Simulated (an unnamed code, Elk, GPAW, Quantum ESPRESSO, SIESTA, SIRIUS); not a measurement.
# One calculation of MgS, 7 ways

```
S Mg
1.0
     0.00000    2.83312    2.83312
     2.83312    0.00000    2.83312
     2.83312    2.83312    0.00000
S Mg
1 1
Cartesian
  1.4166 1.4166 1.4166
  0.0000 0.0000 0.0000
```

The cell comes from a database or a generator and needn't be the stable form of this composition.

Alike in all runs: task band structure; functional PBEsol; k mesh 8 × 8 × 8; occupations fermi-dirac, width 0.05 eV; no spin polarisation; no spin-orbit coupling. Pressure is positive in compression and, in plane waves, holds the error of the finite cutoff, which the unnamed code's Pulay term estimates and takes out. Gaps are the smaller of the mesh's and the band path's.

| program and potentials | plane-wave cutoff (eV) | notes | band gap (eV) | pressure (GPa) |
| --- | --- | --- | --- | --- |
| SIRIUS, all-electron FP-LAPW, apw+lo standard | - | - | 3.29 | - |
| Elk, all-electron APW+lo | - | - | 3.29 | - |
| GPAW, PAW data sets generated for this functional | 800 | 8 valence electrons an atom on average | 3.28 | -0.37 |
| SIESTA, files PseudoDojo sr-pbesol-0.4.1-standard, DZP (energy shift 0.003 Ry; two zetas on semicore shells) | - | atomic basis; 8 valence electrons an atom on average | 3.27 | 1.24 |
| unnamed code, PAW datasets made for the crystal | 200 | 4 valence electrons an atom on average | 3.28 | -0.46 |
| Quantum ESPRESSO, GBRV 1.5 PBEsol | 612 | 8 valence electrons an atom on average | ? | ? |
| unnamed code, all-electron LAPW, scalar-relativistic | - | - | 3.28 | -0.46 |

Task: Estimate from the other rows what the run with Quantum ESPRESSO, GBRV 1.5 PBEsol gave.

Result: Band gap 3.28 eV; pressure -0.54 GPa. The other rows, which needn't bracket it: band gap 3.27 to 3.29; pressure -0.46 to 1.24.

Timing (inputs of 2 atoms): PBEsol band structure in the unnamed code (2 runs), 19 to 21 s each on one thread. Each time covers all that its run computed. The hosts were shared, and the unnamed code was a development build. Quantum ESPRESSO was version 7.5.
